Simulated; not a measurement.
input.yaml

```yaml
crystal:
  lattice:
    - [4.1484275195, 0.0, 0.0]
    - [-2.0742137597, 3.5926436176, 0.0]
    - [0.0, 0.0, 4.6264523244]
  atoms:
    - { symbol: Ti, position: [0.66666667, 0.33333333, 0.75] }
    - { symbol: Ti, position: [0.33333333, 0.66666667, 0.25] }
    - { symbol: P, position: [0.33333333, 0.66666667, 0.75] }
    - { symbol: P, position: [0.66666667, 0.33333333, 0.25] }
basis:
  ecutwfc: 420
kpoints:
  mp_grid: { grid: [12, 12, 10] }
hamiltonian:
  xc: pbe
scf:
  occupations: { method: gaussian, width: 0.1 }
output:
  forces: true
  stress: true
  eigenvalues: true
  populations: true
```

Run as
```bash
dft run input.yaml --threads 1 --pin off --max-ram 1331MiB --backend cpu --events-out ev --progress --plain --runs-dir out
```

Level of theory: DFT PBE, scalar-relativistic, plane waves, PAW.

Abridged output:

```
Pseudopotentials: kind: paw
Pseudopotential: Ti, paw, valence charge 12, recommended cutoff 420 eV (normal)
Pseudopotential: P, paw, valence charge 5, recommended cutoff 420 eV (normal)
Functional definition: PBE
Crystal: 4 atoms, lattice volume = 68.952 Å³
Basis set: ecut = 420 eV, 1305 PW (Γ), exchange–correlation on 60×60×64 points (8 copies of the dense FFT grid, shifted against one another)
Bands: 21, of which v1, the nominal top of the filled ones, is band 17 counted from 1 (16 counted from 0)
Symmetry: 24 space group operations
Space group: P63/mmc (ITA 194), of the structure as read, at distance tolerance 4.1e-5 Å
k-points: 114 of 1440
Initial density: superposition of atomic densities (neutral atoms: chi_scale 0, normalization atom), corrected by the library's trained network
Initial wavefunctions: pseudopotential atomic-orbital guess
Functional: x = pbe(κ = 0.804, μ = 0.21951497), c = pbe(β = 0.06672455)
SCF iter   1: F=—  HF=-6514.128349 eV  |F-HF|=—  |Δ(HF+E_count)|=         —  Δρ=5.67e-3  dr2=1.64e-2  ethr=1.77e-3  ⟨swp⟩=6.1  Hψ=12032  notcnv=0
SCF iter   2: F=—  HF=-6514.126439 eV  |F-HF|=—  |Δ(HF+E_count)|=   1.91e-3  Δρ=2.72e-3  dr2=3.08e-3  ethr=4.84e-5  ⟨swp⟩=1.8  Hψ=3486  notcnv=0
SCF iter   3: F=—  HF=-6514.126892 eV  |F-HF|=—  |Δ(HF+E_count)|=   4.53e-4  Δρ=7.01e-4  dr2=2.45e-4  ethr=9.06e-6  ⟨swp⟩=2.2  Hψ=3454  notcnv=0
SCF iter   4: F=—  HF=-6514.127053 eV  |F-HF|=—  |Δ(HF+E_count)|=   1.61e-4  Δρ=1.63e-4  dr2=1.72e-5  ethr=7.20e-7  ⟨swp⟩=2.0  Hψ=3263  notcnv=0
SCF iter   5: F=—  HF=-6514.127072 eV  |F-HF|=—  |Δ(HF+E_count)|=   1.98e-5  Δρ=4.35e-5  dr2=1.99e-6  ethr=5.05e-8  ⟨swp⟩=2.0  Hψ=3365  notcnv=0
SCF iter   6: F=—  HF=-6514.127074 eV  |F-HF|=—  |Δ(HF+E_count)|=   2.01e-6  Δρ=1.45e-5  dr2=3.08e-7  ethr=5.87e-9  ⟨swp⟩=2.0  Hψ=3315  notcnv=0
SCF iter   7: F=-6514.127074 eV  HF=-6514.127074 eV  |F-HF|=6.54e-9  |Δ(HF+E_count)|=   8.48e-8  Δρ=4.42e-6  dr2=2.22e-8  ethr=2.94e-10  ⟨swp⟩=6.5  Hψ=10200  notcnv=0
SCF 1 converged in 7 iterations: F = -6514.127074 eV  dr2 = 2.22e-8
SCF converged after 7 iterations
Free energy (F): -6514.127074 eV
Harris-Foulkes:  -6514.127074 eV  (|F-HF|=6.54e-9)
Internal energy: -6514.110481 eV  (E = F + TS)
E sigma→0 (E₀):  -6514.118778 eV
Entropy (-TS):   -0.016593 eV (-4.148 meV/atom)
Fermi energy:    10.950095 eV
--- Per-component energies (eV) ---
  E_band       = -342.101969
  E_kinetic    = 699.285579
  E_local      = -2277.397467  (includes V_loc(G=0)·N_el)
  E_nonlocal   = 85.894611
  E_hartree    = 940.928699
  E_xc         = -323.349894
  E_vxc        = -372.607581  (∫ρ·V_xc dr)
  E_paw        = -3235.660473  (= ΣΔE_a)
  E_vpaw       = -359.142203  (= ΣTr[D̂ρ^β])
  E_aug_tail   = 0.000258  (compensation charges beyond the density's cutoff)
  E_ewald      = -2403.811793
  E_smearing   = -0.016593  (= −TS)
--- Forces (eV/Å), atoms counted from 1 ---
  atom   1  Ti     0.00000000     0.00000000     0.00000000
  atom   2  Ti     0.00000000     0.00000000     0.00000000
  atom   3  P      0.00000000     0.00000000     0.00000000
  atom   4  P      0.00000000     0.00000000     0.00000000
--- Stress (GPa, compression-positive) ---
        7.730403       0.000000       0.000000
        0.000000       7.730403       0.000000
        0.000000       0.000000      22.014941
  P = ⅓ Tr σ = 12.4919 GPa (124.919 kbar)
--- Band table (eV; the first three rows and the last of 114) ---
  k-point 0: bands = ["-46.0273", "-46.0001", "-22.4162", "-22.3960", "-22.3960", "-22.3262", "-22.3262", "-22.2572", "-1.5068", "0.8361", "6.8719", "7.2721", "7.2721", "7.9365", "7.9365", "10.1932", "10.1932", "10.8207", "11.8902", "12.4375", "12.4375"]
  k-point 1: bands = ["-46.0267", "-46.0008", "-22.4132", "-22.3943", "-22.3943", "-22.3279", "-22.3279", "-22.2621", "-1.4360", "0.8241", "6.7541", "7.2547", "7.2547", "7.8512", "7.8512", "10.3165", "10.3497", "10.3497", "12.1613", "12.4935", "12.4935"]
  k-point 2: bands = ["-46.0247", "-46.0027", "-22.4043", "-22.3893", "-22.3893", "-22.3328", "-22.3328", "-22.2759", "-1.2297", "0.7662", "6.5133", "7.2128", "7.2128", "7.6588", "7.6588", "9.3937", "10.7482", "10.7482", "12.5488", "12.6227", "12.6227"]
  k-point 113: bands = ["-46.0126", "-46.0126", "-22.4434", "-22.4434", "-22.3721", "-22.3721", "-22.2785", "-22.2785", "0.7604", "0.7604", "5.4154", "5.4154", "6.9994", "6.9994", "8.2711", "8.2711", "10.6752", "10.6752", "12.5227", "12.5227", "13.0734"]
--- Löwdin populations: 4 sites ---
  site symbol q [e]
     0     Ti     11.5519
     1     Ti     11.5519
     2      P      5.3208
     3      P      5.3208
  spilling = 0.007486 (of n_electrons = 34.000000)
```

Self-consistency was reached.

Time and hardware: the PBE single point behind this (4 atoms in its input) took 21 s of wall time on one thread (processor not recorded). The program was a development build.
